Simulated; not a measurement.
# Nuclear-site quantities of FeSi$_{2}$ as the cell is scaled

```
CELL_PARAMETERS angstrom
2.68400 0.00000 0.00000
0.00000 2.68400 0.00000
0.00000 0.00000 5.12800
ATOMIC_POSITIONS crystal
Fe 0.00000 0.00000 0.00000
Si 0.50000 0.50000 0.27000
Si 0.50000 0.50000 0.73000
```

Atoms are numbered in the order listed.

The cell is COD entry 9016134, as deposited and not checked against the literature; nothing was relaxed. It differs from other determinations.

Method: DFT, PBE, all-electron PAW with datasets made for the crystal, scalar-relativistic.

Settings: a Γ-centred 14×14×7 k mesh, Fermi–Dirac smearing of 0.08 eV, cutoff 320 eV (chosen by the program for this cell), spin-polarised from start moments Fe1 3 μB (the moments died away, and the run ended non-magnetic).

The contact density is the mean electron density over the nuclear volume; its changes set Mössbauer isomer shifts. Changes below are taken from the unscaled cell, where it is 100635 e/Å³ at Fe1, 12818.7 e/Å³ at Si2.

Volumes at which the program chose other datasets or cutoffs are left out.

| V/V(cell) | P (GPa) | Δρ(0) Fe1 (e/Å³) | Δρ(0) Si2 (e/Å³) | cell moment (μB) |
| --- | --- | --- | --- | --- |
| 0.9400 | 18.2 | 1.83 | ? | 0.00 |
| 0.9600 | 12.8 | 1.20 | -0.28 | 0.00 |
| 0.9800 | 8.0 | 0.59 | -0.15 | 0.00 |
| 0.9900 | 5.8 | 0.29 | ? | 0.00 |
| 1.0000 | 3.7 | 0.00 | 0.00 | 0.00 |
| 1.0100 | 1.7 | ? | 0.08 | 0.00 |

(1) What belongs in the row "0.9400", column "Δρ(0) Si2 (e/Å³)"?

(2) What belongs in the row "1.0100", column "Δρ(0) Fe1 (e/Å³)"?

(3) Fill in "Δρ(0) Si2 (e/Å³)" for the row "0.9900".

The datasets are made afresh for each cell, so very small changes are uncertain.

Results:

(1) -0.41.

(2) -0.29.

(3) -0.08.

Cost: 6 timed runs behind this (inputs of 3 atoms) needed 34 to 50 s of wall time each (median 39 s), on one thread of various Arm Neoverse and Intel Xeon processors. Launch command: `dft run input.yaml --threads 1 --pin off --max-ram 6144MiB --backend cpu --events-out ev --progress --plain --runs-dir out`. The hosts were shared, so the times are rough. The program was a development build.
